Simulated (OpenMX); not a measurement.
# InRh in OpenMX: convergence with criterion

Crystal: InRh.

```
In Rh
1.0
     3.19600    0.00000    0.00000
     0.00000    3.19600    0.00000
     0.00000    0.00000    3.19600
In Rh
1 1
Direct
  0.49576 0.50489 0.50345
  0.00106 0.98968 0.99473
```

The cell isn't the ideal one: atoms moved at random, drawn with an rms of 0.05 Å.

- Program: OpenMX 3.8.5
- Task: convergence study
- Functional: PBE
- Potentials or basis: OpenMX 2013 PBE set, In7.0-s3p2d1, Rh7.0-s3p2d1, grid cutoff 500 Ry
- k mesh: 7 × 7 × 7
- Occupations: fermi-dirac, width 0.05 eV
- Spin: no spin polarisation

These are the settings of the first run; the series varies criterion, with any setting tied to it.

Hardware: 1 thread of Arm Neoverse V2, with other jobs on the host.

```tsv
criterion	energy less the tightest run, at zero smearing (meV/atom)	SCF cycles	CPU time (s)	peak memory (GiB)
1.0e-3	0.23	11	49	0.82
1.0e-4	0.01	12	51	0.82
1.0e-5	0.00	13	53	0.82
1.0e-6	0.00	13	53	0.82
1.0e-7	0.00	15	56	0.82
1.0e-8	0.00	16	58	0.82
1.0e-9	0.00	17	60	0.82
1.0e-10	0.00	18	62	0.82
```

Against the tightest run, the energy stays within 1 meV/atom from 1.0e-3 on. The tightest run that finished is the yardstick and may itself not be fully converged.
